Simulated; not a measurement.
# One run on GdP (Fm-3m): collinear moments without spin–orbit coupling

Computed with DFT, PBE, all-electron LAPW, scalar-relativistic.

Command: `dft run input.yaml --threads 3 --pin off --max-ram 6144MiB --backend cpu --events-out ev --progress --plain --runs-dir out`

```yaml
crystal:
  lattice:
    - [0.0, 2.8699375197, 2.8699375197]
    - [2.8699375197, 0.0, 2.8699375197]
    - [2.8699375197, 2.8699375197, 0.0]
  atoms:
    - { symbol: Gd, position: [0.0, 0.0, 0.0], spin: 6.9 }
    - { symbol: P, position: [0.5, 0.5, 0.5] }
magnetization:
  spin_polarized: true
kpoints:
  mp_grid: { grid: [7, 7, 7] }
scf:
  occupations: { method: fermi_dirac, width: 0.05 }
  convergence: { dr2_threshold: 1.0e-09 }
hamiltonian:
  xc: pbe
  pseudopotentials: { kind: all_electron, lapw: { basis_error: 0.00025 } }
output:
  eigenvalues: false
checkpoint:
  write: state
  compress: false
  write_every: 100000
```

The program prints:

```
settings of this run that can trade accuracy for cost: output.eigenvalues: false. Do not mix this run's numbers with those of runs without the same settings; the input reference describes each key
LAPW: plane waves up to 7.658 Å⁻¹, error target 2.5e-4 eV per atom; small_component_spin mean_spin; P in spheres of 1.223 Å, 13 of its electrons in bands, Dirac shells []; Gd in spheres of 1.647 Å, 34 of its electrons in bands, Dirac shells [] (how accurate: hamiltonian.pseudopotentials.lapw.basis_error, Limitations)
Engine: dft
Pseudopotentials: kind: all_electron
Pseudopotential: Gd, LAPW, valence charge 34, lapw/all_electron/scalar/gaussian/Gd, Koelling and Harmon's equation, gaussian nucleus
Pseudopotential: P, LAPW, valence charge 13, lapw/all_electron/scalar/gaussian/P, Koelling and Harmon's equation, gaussian nucleus
Functional definition: PBE
  parameter kappa = 0.804
  parameter beta = 0.06672455060314922
  exchange = pbe_x(kappa = kappa, mu = beta*pi^2/3)
  correlation = pbe_c(beta = beta)
Crystal: 2 atoms, lattice volume = 47.277 Å³
Basis set: ecut = 223.4580625206009 eV, 339 PW (Γ), exchange–correlation at level 2
Bands: 33, of which v1, the nominal top of the filled ones, is band 24 counted from 1 (23 counted from 0)
Symmetry: 48 space group operations
Space group: Fm-3m (ITA 225), of the structure as read, at distance tolerance 3.6e-5 Å
Magnetic group: BNS 225.116 (UNI 1618), of the structure as read, at distance tolerance 3.6e-5 Å
k-points: 20 of 343
Non-local potential: Gd, projectors of the file, none
Non-local potential: P, projectors of the file, none
Initial density: superposition of atomic densities (chi_scale 0.1, normalization cell, long waves kept (reshape's long-wave potential 0.00 eV rms))
Starting moments: Σ|m| = 6.9 μB on 1 of 2 sites
Initial wavefunctions: plane waves of lowest kinetic energy (no species holds an atomic orbital)
Functional: x = pbe(κ = 0.804, μ = 0.2195149727645171), c = pbe(β = 0.06672455060314922)
iter 1 solved again at ethr=2.68e-3 eV; its pass at ethr=1.00e-1 eV (dr2=1.26e0 eV) is discarded
SCF iter   1: F=—  HF=-316005.673273 eV  |F-HF|=—  |Δ(HF+E_count)|=         —  Δρ=1.94e-2 (↑1.61e-2 ↓1.94e-2)  dr2=1.26e0  dr2_m=1.32e-3  M=7.002 μB ∫|m|=7.116 μB  β_m=0.30  ethr=2.68e-3  ⟨swp⟩=2.0  Hψ=8125  notcnv=0
Mixer restart at iter 1: flushing history
preconditioner: auto → none  [insulator: Δε(μ)=0.373 eV  Ē_g=12.376 eV  σ=0.050 eV  W_gap=0.78  n_scr=14 (ndim 8)  ℏωp=24.7 eV  f_vac=0.000  D(μ)=0.15/eV (n_scr^D=0)  ε∞_Penn≈5.0]
SCF iter   2: F=—  HF=-316005.382412 eV  |F-HF|=—  |Δ(HF+E_count)|=   2.91e-1  Δρ=7.74e-3 (↑5.56e-3 ↓7.74e-3)  dr2=1.33e-1  dr2_m=1.01e-3  M=6.991 μB ∫|m|=7.134 μB  β_m=0.36  ethr=2.68e-3  ⟨swp⟩=2.0  Hψ=3994  notcnv=0
preconditioner: auto → Kerker (q_TF=auto, 2.726 Å⁻¹)  [metal: Δε(μ)=0.016 eV  Ē_g=12.317 eV  σ=0.050 eV  W_gap=0.08  n_scr=14 (ndim 8)  ℏωp=24.7 eV  f_vac=0.000  D(μ)=0.33/eV (n_scr^D=0)]
spin=Collinear: Kerker preconditioning applied to the charge; magnetization (m = ρ↑ − ρ↓) channel mixes plain (no charge-response kernel on spin).
[...]
the basis was enlarged: its passes take 8.2 MiB over the memory plan, 3 of 3 planned eigensolver slots
[...]
SCF iter   7: F=—  HF=-316005.513158 eV  |F-HF|=—  |Δ(HF+E_count)|=   5.80e-5  Δρ=1.02e-4 (↑9.90e-5 ↓1.02e-4)  dr2=3.38e-5  dr2_m=5.69e-8  M=6.982 μB ∫|m|=7.134 μB  β_m=0.88  ethr=3.06e-7  ⟨swp⟩=2.4  Hψ=3764  notcnv=0
SCF iter   8: F=—  HF=-316005.513166 eV  |F-HF|=—  |Δ(HF+E_count)|=   8.68e-6  Δρ=3.80e-5 (↑3.80e-5 ↓3.28e-5)  dr2=4.31e-6  dr2_m=1.63e-8  M=6.982 μB ∫|m|=7.133 μB  β_m=0.94  ethr=7.19e-8  ⟨swp⟩=2.1  Hψ=3743  notcnv=0
iter 9 solved again at ethr=7.52e-10 eV; its pass at ethr=9.18e-9 eV (dr2=3.53e-7 eV) is discarded
SCF iter   9: F=—  HF=-316005.513169 eV  |F-HF|=—  |Δ(HF+E_count)|=   2.77e-6  Δρ=1.16e-5 (↑1.16e-5 ↓1.05e-5)  dr2=3.53e-7  dr2_m=1.85e-9  M=6.982 μB ∫|m|=7.134 μB  β_m=0.97  ethr=7.52e-10  ⟨swp⟩=2.0  Hψ=6324  notcnv=0
SCF iter  10: F=—  HF=-316005.513169 eV  |F-HF|=—  |Δ(HF+E_count)|=   3.73e-8  Δρ=2.05e-6 (↑2.05e-6 ↓1.91e-6)  dr2=6.89e-9  dr2_m=2.21e-10  M=6.982 μB ∫|m|=7.134 μB  β_m=0.99  ethr=7.52e-10  ⟨swp⟩=2.5  Hψ=3761  notcnv=0
SCF iter  11: F=—  HF=-316005.513169 eV  |F-HF|=—  |Δ(HF+E_count)|=   9.72e-9  Δρ=7.80e-7 (↑7.80e-7 ↓5.71e-7)  dr2=1.63e-9  dr2_m=1.13e-11  M=6.982 μB ∫|m|=7.134 μB  β_m=0.98  ethr=1.47e-11  ⟨swp⟩=2.6  Hψ=3773  notcnv=0
SCF iter  12: F=-316005.513169 eV  HF=-316005.513169 eV  |F-HF|=5.82e-11  |Δ(HF+E_count)|=  5.24e-10  Δρ=1.22e-7 (↑1.22e-7 ↓1.22e-7)  dr2=2.65e-11  dr2_m=1.20e-13  M=6.982 μB ∫|m|=7.134 μB  ethr=5.74e-12 (applied; sched 3.47e-12)  ⟨swp⟩=2.1  Hψ=3742  notcnv=0
SCF 1 converged in 12 iterations: F = -316005.513169 eV  dr2 = 2.65e-11
SCF converged after 12 iterations
Magnetization: 6.9823 μB (26.9912 up, 20.0088 down)
Absolute magnetization: 7.1337 μB (∫|ρ↑−ρ↓|)
Spin contamination: 0.0319 ħ² per cell (⟨S²⟩ above its minimum at these occupations)
Per-site moments (μB) at R_I (Å): [(7.007058237536221, 1.647151437573128), (-0.07018679576519382, 1.2227860393614705)]
Free energy (F): -316005.513169 eV
Harris-Foulkes:  -316005.513169 eV  (|F-HF|=5.82e-11)
Internal energy: -316005.510819 eV  (E = F + TS)
E sigma→0 (E₀):  -316005.511994 eV
Entropy (-TS):   -0.002350 eV (-1.175 meV/atom)
Fermi energy:    12.700076 eV
--- Per-component energies (eV) ---
  E_band       = -3716.949951
  E_kinetic    = 342717.593262
  E_xc         = -7437.662816
  E_electrostatic = -651285.441265  (all electrons and nuclei)
  E_smearing   = -0.002350  (= −TS)
  E_closure    = 0.000000  (closes the sum)
  E_atoms      = -315982.803077  (free atoms, spherical and without spin; not in F)
  Σ components = -316005.513169   (vs F -316005.513169, Δ=0.00e0)
  Basis errors (estimates in eV, not in F): energy 1.0e-4 per atom: plane waves 8.8e-5 (4.8e-5 summed), levels above the bands 2.5e-39, relativity 1.2e-7, radial functions 1.4e-5, core shells 4.4e-8; eigenvalues (radial functions only) 4.0e-7; not estimated: angular momenta, meshes, grids; target (lapw.basis_error) 2.5e-4; muffin-tin radii P 1.223 Å, Gd 1.647 Å
settings of this run that can trade accuracy for cost: output.eigenvalues: false. Do not mix this run's numbers with those of runs without the same settings; the input reference describes each key
```

Site moments (μB): Gd1 7.01, P2 -0.07. Cell moment 6.98 μB.

The magnetic group in the log treats spin as a scalar label, without spin–orbit coupling.

Without U a semilocal functional puts the f levels too near the Fermi level, which can change moments and the order of magnetic states; site and cell moments are spin moments. With open f shells a run can end in a state that isn't the lowest. None of this fixes the real material's magnetic order: only patterns that fit the cell were computed, at zero temperature, with a functional that can overstate moments.

It took 9.5 s on 3 threads of Arm Neoverse V1, with other jobs on the host, peak memory 0.47 GiB.
